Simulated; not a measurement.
The system is CrB2.

```
Cr B
1.0
    -1.48500    2.57210    3.07000
     2.97000    0.00000    3.07000
     1.48500    2.57210    0.00000
Cr B
2 4
Direct
  0.00000 0.00000 0.00000
  0.50000 0.50000 0.50000
  0.08333 0.41667 0.25000
  0.58333 0.91667 0.75000
  0.41667 0.08333 0.25000
  0.91667 0.58333 0.75000
```

The cell isn't the ideal one: another cell of the same crystal, with 6 atoms.

Base run:

* Program: an electronic-structure code
* Functional: PBE
* Potentials or basis: built-in PAW
* Cutoff: 420 eV (not typed: the program's choice for these potentials)
* k mesh: 8 × 8 × 8
* Occupations: fermi-dirac, width 0.05 eV
* Spin: no spin polarisation

Its results: band gap on the k mesh none (metal or under the smearing width); pressure -8.7 GPa; largest force 0.024 eV/Å.

Task: The run is repeated on the same cell with these changes: spin from no spin polarisation to collinear spin, random start. What comes out?

Result: Band gap on the k mesh none (metal or under the smearing width); pressure -4.5 GPa; net moment -2.43 μB per cell; site moments Cr -1.14; B +0.01 μB; largest force 0.016 eV/Å.

Of two timed runs behind this (PBE single point; inputs of 6 atoms), the shorter took 4.7 s of wall time and the longer 25 s, on 2 threads of Intel Xeon at 2.7 GHz. The hosts were shared, and the program was a development build.
